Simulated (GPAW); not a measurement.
TiSeS:

```xyz
3
Lattice="3.4883 0.0000 0.0000 -1.7441 3.0209 0.0000 0.0000 0.0000 6.1819" Properties=species:S:1:pos:R:3 pbc="T T T"
Se    1.7441    1.0070    1.5035
Ti    0.0000    2.0140    6.0952
S     0.0000    0.0000    4.7651
```

The cell comes from a database or a generator and needn't be the stable form of this composition.

Program: GPAW 26.7.0. Alike in all runs: task band structure; level PBEsol+U; potentials or basis PAW data sets generated in the run's folder for this functional, pw; no spin polarisation; cell as given; k mesh 8 × 8 × 4; cutoff (eV) 600; smearing fermi-dirac 0.05 eV.

Question: Order these runs on this cell by their band gap on the k mesh, lowest first.
A. U Ti d U = 8 eV
B. U Ti d U = 4 eV
C. U Ti d U = 6 eV

Answer: B (0.07 eV), C (0.38 eV), A (0.73 eV).

Cost: 3 timed runs behind this (PBEsol+U band structure; inputs of 3 atoms) took 67 to 71 s of wall time each, on one thread of Arm Neoverse V2. The hosts were shared with other jobs.
